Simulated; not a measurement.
## Density of states of ScB2

```xyz
3
Lattice="3.1500 0.0000 0.0000 -1.5750 2.7280 0.0000 0.0000 0.0000 3.5200" Properties=species:S:1:pos:R:3 pbc="T T T"
Sc    0.0000    0.0000    0.0000
B     0.0000    1.8187    1.7600
B     1.5750    0.9093    1.7600
```

The cell is COD entry 1510831, as deposited and not checked against the literature; nothing was relaxed.

Spin polarisation is left out, and whether a magnetic state lies lower isn't shown here.

All numbers below come from DFT, PBE, all-electron LAPW, scalar-relativistic.

Sampling and basis: a Γ-centred 13×13×10 k mesh, Fermi–Dirac smearing of 0.08 eV, basis error target 1 meV/atom, no spin polarisation.

States per eV and cell, averaged over 0.6 eV, from -9.4 to 1.8 eV, with energies (bin centres) from the Fermi level; empty bins are left out. The partial columns, the largest 3 alone, are projections on Löwdin-orthogonalised atomic shells (those that the program's projection atoms carry: the occupied ones and, for some elements, an empty d or f shell; other empty shells have no column), summed over atoms of an element. Weights on diffuse s and p shells depend on that basis and aren't pure angular character.

```csv
E (eV),total,B 2p,Sc 3d,B 2s
-9.2,0.59,0.17,0.06,0.30
-8.6,0.67,0.22,0.09,0.32
-8.0,0.68,0.23,0.10,0.32
-7.4,0.23,0.09,0.03,0.10
-6.8,0.44,0.23,0.06,0.13
-6.2,0.68,0.38,0.08,0.20
-5.6,0.51,0.30,0.07,0.13
-5.0,0.57,0.36,0.08,0.10
-4.4,0.83,0.58,0.11,0.09
-3.8,0.86,0.64,0.12,0.06
-3.2,1.16,0.86,0.18,0.07
-2.6,1.45,1.10,0.24,0.05
-2.0,2.21,1.58,0.52,0.03
-1.4,1.28,0.85,0.40,0.01
-0.8,0.90,0.47,0.40,0.00
-0.2,0.89,0.29,0.57,0.01
0.4,0.86,0.20,0.63,0.01
1.0,0.48,0.10,0.36,0.00
1.6,0.20,0.04,0.16,0.00
```

Question: Which of the resolved shells contributes most within 0.3 eV of the Fermi level?

Answer: Sc 3d, with 68 % of all states there; B 2p follows with 28 %.

Question: Where is the centre of the filled Sc 3d states between -14 eV and the top of the filled states?

Answer: -2.74 eV from the Fermi level.

Timing: the run behind this (3 atoms in its input) needed 28 s (wall time) on one thread (processor not recorded). The program was a development build.
